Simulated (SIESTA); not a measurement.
Crystal: LiHF2.

```
F Li H
1.0
     1.46698    0.84696    4.36669
    -1.46698    0.84696    4.36669
     0.00000   -1.69393    4.36669
F Li H
2 1 1
Direct
  0.58670 0.58670 0.58670
  0.41330 0.41330 0.41330
  0.00000 0.00000 0.00000
  0.50000 0.50000 0.50000
```

The cell comes from a database or a generator and needn't be the stable form of this composition.

```yaml
Program: SIESTA 5.4.2
Task: single point
Functional: PBE
Potentials_or_basis: PseudoDojo 0.4 standard (PBE files)
Basis: DZP (energy shift 0.003 Ry; two zetas on semicore shells)
Grid_cutoff: 800 Ry
Energy_shift: 0.003 Ry
k_mesh: 11 × 11 × 11
Occupations: fermi-dirac, width 0.05 eV
Spin: no spin polarisation
```

On this cell: pressure 5.0 GPa; largest force 0.205 eV/Å; band gap on the k mesh 8.43 eV, indirect (least direct gap 8.63 eV).

The same run follows on a disturbed copy (atoms moved at random, drawn with an rms of 0.05 Å):

```xyz
4
Lattice="1.4670 0.8470 4.3667 -1.4670 0.8470 4.3667 0.0000 -1.6939 4.3667" Properties=species:S:1:pos:R:3 pbc="T T T"
F    -0.0820   -0.0173    7.6935
F    -0.0050    0.0110    5.3989
Li   -0.0021   -0.0092   -0.0204
H     0.0321   -0.0186    6.5514
```

**Question.** What does the disturbed cell give?

**Answer.** The energy moves by +5.2 meV/atom; pressure 4.2 GPa; largest force 0.401 eV/Å; band gap on the k mesh 8.30 eV, indirect (least direct gap 8.49 eV).

Forces on the atoms (eV/Å):
```
F    0.324  0.016 -0.236
F    0.135 -0.071  0.243
Li  -0.130 -0.011  0.118
H   -0.329  0.066 -0.124
```

Stress tensor (GPa, compression positive):
```
 4.45  0.23 -0.95
 0.23  4.43 -0.40
-0.95 -0.40  3.66
```

Caveats: an odd mesh through Γ misses points on the zone boundary, where band edges often lie; the basis of atomic orbitals isn't converged, which shifts pressures, moduli and gaps.

Run times: two timed runs behind this (PBE single point; inputs of 4 atoms) took 2.3 min of wall time each, on one thread of Arm Neoverse V2. Launch command of the longer: `siesta LiHF2.fdf > LiHF2.out 2>&1`. The hosts were shared with other jobs, which can slow a run.
